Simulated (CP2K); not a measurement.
Crystal: Al2O3.

```
Al O
1.0
     5.25244    0.00000    0.00000
     3.06136    4.26804    0.00000
     3.06136    1.57161    3.96815
Al O
4 6
Direct
  0.69320 0.69320 0.69320
  0.30680 0.30680 0.30680
  0.50000 0.50000 0.50000
  0.00000 0.00000 0.00000
  0.10797 0.39604 0.72036
  0.27964 0.89203 0.60396
  0.60396 0.27964 0.89203
  0.39604 0.72036 0.10797
  0.72036 0.10797 0.39604
  0.89203 0.60396 0.27964
```

Measurements of this composition are mostly on another form, of space group No. 167.

Program: CP2K 2026.2. Alike in all runs: task single point; level PBE; no spin polarisation; cell as given; k mesh 5 × 5 × 5; smearing fermi-dirac 0.05 eV. Hardware: 1 thread of Arm Neoverse V1, on a shared host.

Task: Order these runs on this cell by their wall time, lowest first.
A. potentials or basis POTENTIAL_UZH Al GTH-PBE-q3, O GTH-PBE-q6; TZV2P-MOLOPT-PBE-GTH basis; ADDED_MOS [26]
B. potentials or basis POTENTIAL_UZH Al GTH-PBE-q3, O GTH-PBE-q6; DZVP-MOLOPT-PBE-GTH basis; ADDED_MOS [26]
C. potentials or basis GTH_POTENTIALS Al GTH-PBE-q3, O GTH-PBE-q6; SZV-MOLOPT-SR-GTH basis; ADDED_MOS [16]

Result: C (45 s), B (150 s), A (530 s).
